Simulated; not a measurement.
# Collinear states of FeSb

Level of theory: DFT r2SCAN, scalar-relativistic, plane waves, PAW.

```cif
data_structure
_symmetry_space_group_name_H-M 'P 1'
_symmetry_Int_Tables_number 1
_cell_length_a 4.0600
_cell_length_b 4.0600
_cell_length_c 5.1300
_cell_angle_alpha 90.000
_cell_angle_beta 90.000
_cell_angle_gamma 120.000
_cell_volume 73.23
loop_
_atom_site_label
_atom_site_type_symbol
_atom_site_fract_x
_atom_site_fract_y
_atom_site_fract_z
_atom_site_occupancy
Fe1 Fe 0.00000 0.00000 0.00000 1
Fe2 Fe 0.00000 0.00000 0.50000 1
Sb1 Sb 0.33333 0.66667 0.25000 1
Sb2 Sb 0.66667 0.33333 0.75000 1
```

The plane-wave cutoff is 500 eV and the Γ-centred k-mesh is 12×12×8. The occupation rule is Gaussian smearing, 0.1 eV. The list of starting moments (μB, in atom order) is 4 4 0 0 and the check for lower electronic states after the SCF is off.

All runs keep this geometry, which isn't relaxed for the lowest state (largest force there 0.000 eV/Å, pressure 1.4 GPa) and needn't be a stable compound; relaxing each order would shift the differences by some 40 meV/atom, going by the pressures and a bulk modulus of about 150 GPa. r2SCAN tends to overstate moments in metals, so a weak moment here may be absent in the real material. Site moments are spin moments in atom-centred spheres that scale with the neighbour distance. The states are those that the runs reached from these starts; a lower one can exist. No antiferromagnetic start is among these.

Task: Order the starts by the energy of the state that they reach, lowest first.
A. ferromagnetic
B. no spin

Result: A (0.00 meV/atom), B (259 meV/atom).

| start | ends | energy above lowest (meV/atom) | site moments (μB) | gap on mesh (eV) | P (GPa) |
| --- | --- | --- | --- | --- | --- |
| no spin | non-magnetic | 259 | none over 0.05 | metal | -10.4 |
| ferromagnetic | ferromagnetic | 0.00 | Fe +2.50 (×2), Sb -0.09 (×2) | metal | 1.4 |

Cost: 2 runs of about 2.9 core-minutes in all, on Arm Neoverse V2 (shared hosts).